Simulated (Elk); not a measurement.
# Band table of CuAu

```
CELL_PARAMETERS angstrom
2.85070 0.00000 0.00000
0.00000 2.85070 0.00000
0.00000 0.00000 3.58161
ATOMIC_POSITIONS crystal
Cu 0.50000 0.50000 0.50000
Au 0.00000 0.00000 0.00000
```

Atoms are numbered in the order listed.

The cell is the one relaxed in the Materials Project (mp-522), not relaxed further here; entries there can be hypothetical.

Spin–orbit coupling is left out, though it moves levels of the heavy atoms by tenths of an eV or more.

Level of theory: DFT, PBE, all-electron APW+lo, Dirac cores, scalar-relativistic bands (Elk 11.2.3 with local patches).

Settings: a Γ-centred 12×12×9 k mesh, Fermi–Dirac smearing of 0.0816 eV, R·Kmax = 8 on the mean sphere radius, lmax = 10, no spin polarisation; no run of a second program bears this one out, and levels, gaps and moments can depend on Elk's basis and start.

Path points, in fractions of the reciprocal vectors: Γ (0.000, 0.000, 0.000), X (0.000, 0.500, 0.000), M (0.500, 0.500, 0.000), Z (0.000, 0.000, 0.500), R (0.000, 0.500, 0.500), A (0.500, 0.500, 0.500). Levels in eV from the Fermi level; bands 14 to 31, counted from the lowest band of the run. The gap is zero.

```
# k(1/Å) point b14 b15 b16 b17 b18 b19 b20 b21 b22 b23 b24 b25 b26 b27 b28 b29 b30 b31
0.000 Γ -9.75 -6.46 -6.34 -4.05 -4.05 -3.09 -2.67 -2.02 -1.62 -1.40 -1.40 2.74 8.85 9.53 9.53 16.38 16.40 17.72
0.092 - -9.71 -6.44 -6.32 -4.07 -4.04 -3.10 -2.66 -2.02 -1.64 -1.46 -1.41 2.85 8.67 9.43 9.60 16.34 16.72 17.74
0.184 - -9.59 -6.38 -6.25 -4.13 -4.01 -3.15 -2.65 -2.03 -1.69 -1.62 -1.44 3.17 8.06 9.33 9.80 16.20 17.61 17.78
0.276 - -9.40 -6.31 -6.13 -4.23 -3.96 -3.22 -2.63 -2.04 -1.82 -1.77 -1.48 3.64 7.16 9.29 10.14 15.95 17.78 18.85
0.367 - -9.14 -6.22 -5.95 -4.36 -3.90 -3.32 -2.61 -2.05 -2.04 -1.87 -1.54 4.22 6.14 9.28 10.58 15.60 17.63 19.28
0.459 - -8.82 -6.12 -5.72 -4.51 -3.82 -3.44 -2.61 -2.26 -2.03 -1.97 -1.62 4.89 5.10 9.29 11.13 15.16 17.22 18.82
0.551 - -8.45 -6.00 -5.47 -4.68 -3.73 -3.56 -2.63 -2.44 -2.07 -1.98 -1.70 4.07 5.61 9.32 11.76 14.67 16.55 18.31
0.643 - -8.05 -5.88 -5.21 -4.85 -3.69 -3.63 -2.68 -2.59 -2.16 -1.89 -1.80 3.08 6.38 9.38 12.47 14.14 15.72 17.72
0.735 - -7.64 -5.74 -5.00 -4.97 -3.81 -3.53 -2.74 -2.71 -2.24 -1.90 -1.77 2.16 7.19 9.47 13.24 13.60 14.82 17.08
0.827 - -7.26 -5.60 -5.13 -4.77 -3.91 -3.42 -2.81 -2.81 -2.30 -2.00 -1.60 1.32 8.02 9.60 13.06 13.89 14.06 16.48
0.918 - -6.94 -5.46 -5.23 -4.64 -3.99 -3.34 -2.87 -2.87 -2.34 -2.08 -1.38 0.59 8.85 9.76 12.57 12.98 14.93 16.01
1.010 - -6.73 -5.34 -5.29 -4.58 -4.04 -3.27 -2.91 -2.90 -2.37 -2.14 -1.12 0.00 9.62 9.91 12.16 12.20 15.72 15.83
1.102 X -6.65 -5.31 -5.29 -4.57 -4.06 -3.25 -2.93 -2.92 -2.38 -2.17 -0.92 -0.31 9.98 10.04 11.73 12.06 15.62 16.55
1.194 - -6.61 -5.32 -5.29 -4.71 -3.94 -3.44 -2.86 -2.76 -2.37 -2.15 -0.91 -0.30 10.00 10.09 11.71 11.99 15.07 16.16
1.286 - -6.47 -5.34 -5.27 -4.99 -3.74 -3.73 -2.73 -2.50 -2.34 -2.11 -0.88 -0.28 10.08 10.25 11.66 11.77 14.10 15.38
1.378 - -6.26 -5.38 -5.31 -5.23 -4.04 -3.53 -2.54 -2.29 -2.26 -2.03 -0.82 -0.24 10.20 10.50 11.36 11.57 13.07 14.63
1.469 - -6.02 -5.62 -5.42 -5.12 -4.34 -3.29 -2.33 -2.22 -2.05 -1.94 -0.74 -0.19 10.37 10.73 10.85 11.45 12.04 14.04
1.561 - -5.92 -5.82 -5.47 -4.88 -4.62 -3.04 -2.15 -2.14 -1.86 -1.83 -0.62 -0.13 9.92 10.58 11.03 11.27 11.31 13.60
1.653 - -6.19 -5.72 -5.52 -4.89 -4.48 -2.77 -2.05 -1.99 -1.72 -1.70 -0.47 -0.06 9.02 10.07 10.81 11.14 11.75 13.26
1.745 - -6.44 -5.67 -5.56 -5.12 -3.96 -2.49 -1.97 -1.88 -1.60 -1.55 -0.29 0.03 8.07 9.17 10.97 11.07 12.28 12.95
1.837 - -6.64 -5.65 -5.60 -5.32 -3.37 -2.22 -1.88 -1.79 -1.49 -1.44 -0.10 0.12 7.15 8.35 10.80 11.34 12.66 12.81
1.929 - -6.81 -5.65 -5.64 -5.48 -2.77 -1.98 -1.81 -1.73 -1.40 -1.36 0.09 0.22 6.28 7.65 10.65 11.59 12.40 13.33
2.020 - -6.93 -5.67 -5.65 -5.59 -2.24 -1.79 -1.76 -1.69 -1.32 -1.30 0.27 0.32 5.53 7.10 10.53 11.80 12.18 13.79
2.112 - -7.00 -5.68 -5.66 -5.65 -1.87 -1.73 -1.69 -1.66 -1.27 -1.27 0.39 0.40 5.01 6.74 10.45 11.94 12.04 14.11
2.204 M -7.02 -5.69 -5.69 -5.65 -1.73 -1.72 -1.67 -1.62 -1.25 -1.25 0.44 0.44 4.81 6.62 10.43 11.99 11.99 14.22
2.296 - -7.00 -5.67 -5.67 -5.65 -1.87 -1.74 -1.68 -1.64 -1.28 -1.26 0.19 0.60 4.99 6.75 10.45 11.92 12.06 14.11
2.387 - -6.93 -5.65 -5.64 -5.62 -2.21 -1.80 -1.70 -1.69 -1.37 -1.26 -0.41 1.01 5.31 7.22 10.50 11.75 12.26 13.84
2.479 - -6.82 -5.65 -5.58 -5.54 -2.65 -1.92 -1.75 -1.73 -1.48 -1.27 -1.14 1.54 5.52 8.06 10.49 11.52 12.59 13.57
2.571 - -6.70 -5.67 -5.50 -5.42 -3.10 -2.18 -1.83 -1.83 -1.70 -1.64 -1.28 2.14 5.63 9.11 10.30 11.33 13.04 13.51
2.662 - -6.59 -5.68 -5.40 -5.28 -3.56 -2.76 -2.04 -1.92 -1.81 -1.78 -1.29 2.76 5.71 9.87 10.05 11.41 13.59 13.74
2.754 - -6.59 -5.66 -5.27 -5.11 -3.99 -3.33 -2.16 -2.01 -1.98 -1.82 -1.30 3.41 5.78 9.26 10.31 12.30 14.22 14.24
2.846 - -6.77 -5.59 -5.14 -4.91 -4.40 -3.75 -2.24 -2.16 -2.11 -1.86 -1.31 4.08 5.88 8.55 10.22 13.63 14.88 14.97
2.938 - -7.11 -5.51 -5.00 -4.78 -4.70 -3.98 -2.31 -2.27 -2.21 -1.91 -1.33 4.76 6.01 7.80 10.09 15.05 15.67 15.74
3.029 - -7.53 -5.51 -5.12 -4.85 -4.49 -4.02 -2.43 -2.30 -2.26 -1.95 -1.33 5.45 6.19 7.04 9.98 16.42 16.53 16.54
3.121 - -7.97 -5.60 -5.43 -4.69 -4.30 -3.90 -2.49 -2.38 -2.20 -1.99 -1.35 6.13 6.28 6.43 9.89 17.27 17.48 17.56
3.213 - -8.41 -5.74 -5.70 -4.55 -4.15 -3.72 -2.47 -2.46 -2.11 -2.01 -1.36 5.54 6.72 6.81 9.82 17.84 18.23 18.35
3.304 - -8.80 -5.93 -5.90 -4.41 -4.05 -3.53 -2.52 -2.35 -2.04 -1.99 -1.37 4.84 7.08 7.47 9.77 18.02 18.18 18.49
3.396 - -9.13 -6.12 -6.05 -4.29 -4.02 -3.36 -2.57 -2.14 -2.04 -1.88 -1.38 4.20 7.49 8.09 9.73 17.73 18.03 18.33
3.488 - -9.39 -6.27 -6.17 -4.18 -4.02 -3.24 -2.62 -2.04 -1.89 -1.78 -1.39 3.63 7.93 8.65 9.69 17.26 17.74 17.90
3.579 - -9.59 -6.37 -6.26 -4.11 -4.03 -3.15 -2.65 -2.03 -1.69 -1.65 -1.40 3.16 8.36 9.11 9.64 16.82 17.06 17.80
3.671 - -9.71 -6.44 -6.32 -4.06 -4.04 -3.10 -2.67 -2.02 -1.64 -1.47 -1.40 2.85 8.71 9.42 9.57 16.51 16.56 17.74
3.763 Γ -9.75 -6.46 -6.34 -4.05 -4.05 -3.09 -2.67 -2.02 -1.62 -1.40 -1.40 2.74 8.85 9.53 9.53 16.38 16.40 17.72
3.850 - -9.71 -6.45 -6.33 -4.04 -4.04 -3.08 -2.68 -2.03 -1.63 -1.42 -1.42 2.51 9.13 9.59 9.59 16.22 16.37 17.93
3.938 - -9.61 -6.43 -6.29 -4.03 -4.03 -3.06 -2.71 -2.05 -1.65 -1.49 -1.49 1.93 9.78 9.78 9.87 15.86 16.32 18.38
4.026 - -9.45 -6.40 -6.24 -4.00 -4.00 -3.04 -2.76 -2.09 -1.68 -1.58 -1.58 1.16 10.10 10.10 10.88 15.47 16.26 18.89
4.113 - -9.23 -6.35 -6.16 -3.96 -3.96 -3.00 -2.82 -2.14 -1.71 -1.71 -1.71 0.32 10.52 10.52 12.06 15.11 16.18 19.41
4.201 - -8.96 -6.30 -6.08 -3.92 -3.92 -2.95 -2.89 -2.21 -1.85 -1.85 -1.76 -0.50 11.04 11.04 13.29 14.80 16.11 18.88
4.289 - -8.66 -6.25 -5.99 -3.87 -3.87 -2.96 -2.91 -2.32 -1.99 -1.99 -1.82 -1.24 11.65 11.65 14.44 14.53 16.15 18.12
4.377 - -8.34 -6.21 -5.90 -3.83 -3.83 -3.02 -2.86 -2.52 -2.12 -2.12 -1.87 -1.81 12.32 12.32 14.33 15.09 16.61 17.30
4.464 - -8.04 -6.17 -5.83 -3.78 -3.78 -3.08 -2.89 -2.82 -2.22 -2.22 -2.08 -1.92 13.05 13.05 14.18 15.21 16.45 16.45
4.552 - -7.82 -6.14 -5.77 -3.75 -3.75 -3.23 -3.11 -2.79 -2.29 -2.29 -2.17 -1.95 13.82 13.82 14.09 15.19 15.62 15.62
4.640 Z -7.74 -6.13 -5.76 -3.74 -3.74 -3.36 -3.12 -2.77 -2.32 -2.32 -2.20 -1.96 14.06 14.39 14.39 15.02 15.02 15.17
4.725 - -7.71 -6.11 -5.77 -3.76 -3.75 -3.37 -3.08 -2.84 -2.30 -2.26 -2.18 -1.95 13.56 13.95 14.45 14.75 15.03 15.93
4.809 - -7.61 -6.06 -5.80 -3.80 -3.77 -3.41 -3.00 -2.99 -2.23 -2.15 -2.12 -1.93 12.61 12.99 14.62 14.74 15.06 16.85
4.894 - -7.46 -5.97 -5.86 -3.81 -3.81 -3.46 -3.19 -2.89 -2.13 -2.03 -2.02 -1.89 11.60 11.88 14.79 14.89 15.11 17.74
4.979 - -7.28 -5.96 -5.81 -3.85 -3.75 -3.52 -3.39 -2.81 -2.01 -1.92 -1.89 -1.84 10.58 10.73 14.88 15.17 15.26 18.58
5.064 - -7.10 -6.09 -5.57 -3.90 -3.62 -3.58 -3.57 -2.74 -1.88 -1.82 -1.77 -1.74 9.58 9.59 15.00 15.24 15.73 18.56
5.148 - -6.93 -6.23 -5.23 -3.95 -3.78 -3.62 -3.43 -2.68 -1.74 -1.73 -1.71 -1.59 8.45 8.63 15.14 15.33 16.26 18.09
5.233 - -6.80 -6.38 -4.79 -4.00 -3.96 -3.65 -3.19 -2.63 -1.67 -1.64 -1.59 -1.44 7.35 7.73 15.30 15.41 16.85 17.58
5.318 - -6.70 -6.52 -4.28 -4.12 -4.05 -3.67 -2.92 -2.57 -1.60 -1.58 -1.46 -1.31 6.29 6.89 15.47 15.49 17.08 17.48
5.403 - -6.65 -6.63 -4.26 -4.09 -3.85 -3.54 -2.70 -2.45 -1.55 -1.53 -1.34 -1.19 5.27 6.13 15.56 15.65 16.62 18.13
5.487 - -6.75 -6.58 -4.37 -4.12 -3.79 -3.02 -2.61 -2.21 -1.52 -1.49 -1.23 -1.11 4.33 5.48 15.61 15.81 16.23 18.75
5.572 - -6.83 -6.55 -4.45 -4.15 -3.79 -2.58 -2.46 -1.96 -1.49 -1.45 -1.13 -1.05 3.52 4.98 15.66 15.94 15.96 19.31
5.657 - -6.88 -6.53 -4.50 -4.17 -3.79 -2.56 -2.04 -1.77 -1.48 -1.43 -1.04 -1.02 2.92 4.65 15.68 15.75 16.06 19.72
5.742 R -6.89 -6.52 -4.52 -4.17 -3.79 -2.56 -1.88 -1.71 -1.47 -1.43 -1.01 -1.00 2.69 4.53 15.69 15.69 16.09 19.87
5.834 - -6.88 -6.47 -4.56 -4.20 -3.78 -2.55 -1.88 -1.71 -1.71 -1.71 -0.69 -0.68 2.70 4.53 15.40 15.61 15.97 19.54
5.925 - -6.82 -6.32 -4.69 -4.28 -3.75 -2.52 -2.07 -2.04 -1.89 -1.71 -0.18 -0.17 2.71 4.53 14.66 15.37 15.61 18.68
6.017 - -6.74 -6.08 -4.87 -4.41 -3.70 -2.48 -2.39 -2.30 -1.89 -1.72 0.40 0.41 2.74 4.52 13.72 14.98 15.03 17.51
6.109 - -6.63 -5.76 -5.11 -4.58 -3.64 -2.65 -2.51 -2.41 -1.90 -1.72 1.01 1.03 2.78 4.52 12.72 14.28 14.45 16.17
6.201 - -6.49 -5.36 -5.36 -4.78 -3.55 -2.86 -2.68 -2.34 -1.92 -1.72 1.65 1.68 2.85 4.52 11.72 13.42 13.81 14.75
6.293 - -6.34 -5.61 -4.98 -4.92 -3.46 -3.02 -2.81 -2.26 -1.93 -1.72 2.32 2.36 2.96 4.55 10.76 12.50 13.11 13.31
6.385 - -6.18 -5.84 -5.18 -4.46 -3.35 -3.15 -2.92 -2.19 -1.93 -1.72 3.02 3.04 3.12 4.60 9.87 11.55 11.87 12.37
6.476 - -6.04 -6.03 -5.36 -4.02 -3.25 -3.24 -3.01 -2.13 -1.92 -1.71 3.37 3.72 3.75 4.68 9.05 10.47 10.61 11.62
6.568 - -6.21 -5.90 -5.50 -3.66 -3.33 -3.13 -3.08 -2.09 -1.89 -1.68 3.73 4.37 4.51 4.80 8.33 9.14 9.67 10.90
6.660 - -6.33 -5.79 -5.61 -3.39 -3.39 -3.12 -3.05 -2.07 -1.82 -1.65 4.22 4.95 4.96 5.29 7.74 7.89 8.75 10.27
6.752 - -6.40 -5.72 -5.68 -3.42 -3.23 -3.15 -3.02 -2.06 -1.75 -1.64 4.88 5.09 5.39 6.10 6.76 7.33 7.87 9.80
6.844 A -6.43 -5.70 -5.70 -3.44 -3.16 -3.16 -3.02 -2.06 -1.73 -1.63 5.15 5.56 5.56 5.91 6.76 7.18 7.18 9.62
6.936 - -6.41 -5.71 -5.69 -3.42 -3.19 -3.19 -3.02 -2.06 -1.75 -1.64 4.74 5.06 5.65 6.19 6.63 7.21 7.93 9.81
7.027 - -6.33 -5.74 -5.66 -3.39 -3.27 -3.26 -3.03 -2.07 -1.83 -1.66 3.77 4.62 5.90 5.91 7.26 7.29 8.93 10.41
7.119 - -6.21 -5.79 -5.61 -3.39 -3.38 -3.35 -3.07 -2.08 -1.94 -1.70 2.85 3.91 5.99 6.31 7.44 7.65 9.99 11.38
7.211 - -6.05 -5.85 -5.53 -3.59 -3.52 -3.28 -3.16 -2.10 -2.03 -1.75 2.01 3.16 6.26 6.83 7.64 7.90 11.10 12.59
7.302 - -5.91 -5.86 -5.44 -3.83 -3.71 -3.27 -3.23 -2.13 -2.12 -1.82 1.29 2.43 6.62 7.44 7.89 8.10 12.25 13.93
7.394 - -5.97 -5.64 -5.33 -4.10 -3.99 -3.37 -3.17 -2.18 -2.17 -1.90 0.70 1.75 7.07 8.12 8.19 8.31 13.42 15.35
7.486 - -6.01 -5.45 -5.21 -4.39 -4.31 -3.44 -3.14 -2.22 -2.20 -1.99 0.21 1.12 7.59 8.54 8.55 8.85 14.63 16.78
7.577 - -6.03 -5.38 -5.07 -4.68 -4.55 -3.48 -3.13 -2.24 -2.23 -2.08 -0.18 0.54 8.18 8.85 8.94 9.60 15.84 18.17
7.669 - -6.04 -5.62 -4.96 -4.92 -4.51 -3.49 -3.15 -2.27 -2.24 -2.19 -0.52 0.02 8.83 9.22 9.38 10.37 17.00 19.42
7.761 - -6.03 -6.01 -5.22 -4.76 -4.31 -3.48 -3.22 -2.31 -2.28 -2.23 -0.82 -0.45 9.52 9.66 9.86 11.12 17.95 20.32
7.852 - -6.42 -6.00 -5.46 -4.59 -4.07 -3.45 -3.31 -2.43 -2.29 -2.21 -1.09 -0.86 10.20 10.26 10.39 11.85 18.27 20.54
7.944 - -6.80 -5.95 -5.66 -4.42 -3.84 -3.41 -3.39 -2.56 -2.30 -2.17 -1.35 -1.21 10.83 10.96 11.04 12.54 18.02 19.41
8.036 - -7.13 -5.90 -5.83 -4.24 -3.65 -3.52 -3.29 -2.70 -2.31 -2.14 -1.60 -1.51 11.56 11.57 11.84 13.15 17.58 18.34
8.127 - -7.39 -5.96 -5.85 -4.07 -3.61 -3.51 -3.16 -2.84 -2.31 -2.12 -1.83 -1.74 12.22 12.36 12.67 13.67 17.06 17.33
8.219 - -7.58 -6.06 -5.80 -3.92 -3.68 -3.42 -3.00 -2.97 -2.31 -2.14 -2.05 -1.89 12.91 13.22 13.50 14.06 16.38 16.48
8.311 - -7.70 -6.11 -5.77 -3.79 -3.72 -3.37 -3.08 -2.85 -2.32 -2.23 -2.18 -1.95 13.61 14.01 14.31 14.31 15.53 15.82
8.402 Z -7.74 -6.13 -5.76 -3.74 -3.74 -3.36 -3.12 -2.77 -2.32 -2.32 -2.20 -1.96 14.06 14.39 14.39 15.02 15.02 15.17
8.490 - -7.75 -6.12 -5.77 -3.76 -3.75 -3.31 -3.09 -2.82 -2.29 -2.27 -2.17 -1.95 13.55 14.10 14.13 14.88 15.34 15.82
8.578 - -7.78 -6.10 -5.80 -3.84 -3.78 -3.19 -3.02 -2.93 -2.26 -2.19 -2.04 -1.91 12.43 13.74 13.78 14.86 15.89 16.55
8.666 - -7.83 -6.07 -5.81 -3.96 -3.82 -3.05 -3.04 -2.92 -2.25 -2.14 -1.82 -1.74 11.21 13.38 13.39 14.92 16.52 17.06
8.754 - -7.87 -6.04 -5.78 -4.10 -3.86 -3.17 -2.91 -2.83 -2.23 -2.11 -1.71 -1.28 9.97 12.97 13.11 15.02 17.06 17.19
8.843 - -7.90 -6.03 -5.68 -4.25 -3.91 -3.27 -2.81 -2.76 -2.21 -2.11 -1.60 -0.67 8.73 12.58 12.91 15.12 16.65 17.90
8.931 - -7.91 -6.03 -5.52 -4.40 -3.95 -3.37 -2.74 -2.70 -2.19 -2.12 -1.52 0.05 7.53 12.22 12.80 15.05 16.29 18.51
9.019 - -7.89 -6.02 -5.34 -4.55 -3.98 -3.45 -2.72 -2.64 -2.15 -2.13 -1.48 0.85 6.37 11.89 12.80 14.68 16.24 18.27
9.107 - -7.82 -5.99 -5.15 -4.67 -4.00 -3.52 -2.71 -2.61 -2.15 -2.09 -1.47 1.72 5.28 11.59 12.89 14.15 16.33 18.07
9.195 - -7.71 -5.96 -5.02 -4.73 -4.00 -3.57 -2.72 -2.61 -2.17 -2.02 -1.51 2.60 4.31 11.32 13.08 13.61 16.35 18.02
9.283 - -7.56 -5.90 -5.04 -4.64 -4.00 -3.59 -2.74 -2.64 -2.20 -1.92 -1.58 2.94 4.02 11.05 13.12 13.38 16.20 18.16
9.371 - -7.37 -5.83 -5.12 -4.50 -4.01 -3.57 -2.77 -2.69 -2.22 -1.79 -1.69 2.23 4.91 10.80 12.71 13.77 15.91 18.10
9.459 - -7.17 -5.75 -5.19 -4.40 -4.02 -3.52 -2.81 -2.75 -2.25 -1.82 -1.64 1.49 5.98 10.56 12.39 14.25 15.47 17.12
9.547 - -6.97 -5.64 -5.24 -4.38 -4.03 -3.44 -2.85 -2.81 -2.28 -1.96 -1.47 0.84 7.11 10.34 12.16 14.74 14.80 16.30
9.635 - -6.80 -5.51 -5.28 -4.42 -4.05 -3.36 -2.88 -2.87 -2.32 -2.07 -1.26 0.29 8.27 10.15 12.00 13.67 15.41 15.88
9.723 - -6.69 -5.37 -5.29 -4.51 -4.05 -3.28 -2.91 -2.90 -2.36 -2.14 -1.05 -0.12 9.37 10.04 11.90 12.58 15.68 16.06
9.811 X -6.65 -5.31 -5.29 -4.57 -4.06 -3.25 -2.93 -2.92 -2.38 -2.17 -0.92 -0.31 9.98 10.04 11.73 12.06 15.62 16.55
```

Timing: the Elk run behind this (2 atoms in its input) needed 3.3 min of wall time on one thread of Arm Neoverse N1. Command: `OMP_NUM_THREADS=1 elk`. The host was shared with other jobs.
